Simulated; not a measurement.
Input of a run:

Contents of input.yaml:

```yaml
crystal:
  lattice:
    - [2.8837, 0.0, 0.0]
    - [0.0, 4.1062, 0.0]
    - [-0.6445746915, 0.0, 4.6226773873]
  atoms:
    - { symbol: Ni, position: [0.0387, 0.75, 0.1748], spin: 1.0 }
    - { symbol: Ni, position: [0.9613, 0.25, 0.8252], spin: 1.0 }
    - { symbol: Ti, position: [0.5887, 0.25, 0.2816], spin: 1.0 }
    - { symbol: Ti, position: [0.4113, 0.75, 0.7184], spin: 1.0 }
kpoints:
  mp_grid: { grid: [9, 7, 6] }
scf:
  occupations: { method: fermi_dirac, width: 0.05 }
hamiltonian:
  xc: pbesol
  pseudopotentials: { kind: all_electron, lapw: { basis_error: 0.001 } }
magnetization:
  spin_polarized: true
output:
  forces: true
  stress: true
  eigenvalues: true
  populations: true
```

Potentials or basis: all-electron LAPW, scalar-relativistic.

Command:

```console
$ dft run input.yaml --threads 4 --pin off --max-ram 12288MiB --backend cpu --events-out ev --progress --plain --runs-dir out
```

Q: Estimate the band gap on the k mesh.

A: None (metal or under the smearing width).

Q: Estimate the pressure.

A: -5.9 GPa.

Forces on the atoms (eV/Å):
```
Ni   0.078  0.000 -0.120
Ni  -0.078  0.000  0.120
Ti  -0.048  0.000 -0.015
Ti   0.048  0.000  0.015
```

Caveat: the starting moments weren't kept.

Run time: the PBEsol single point behind this (4 atoms in its input) took 54 s of wall time on 4 threads of Arm Neoverse V2, with a peak memory of 1.4 GiB. The host was shared, and the program was a development build.
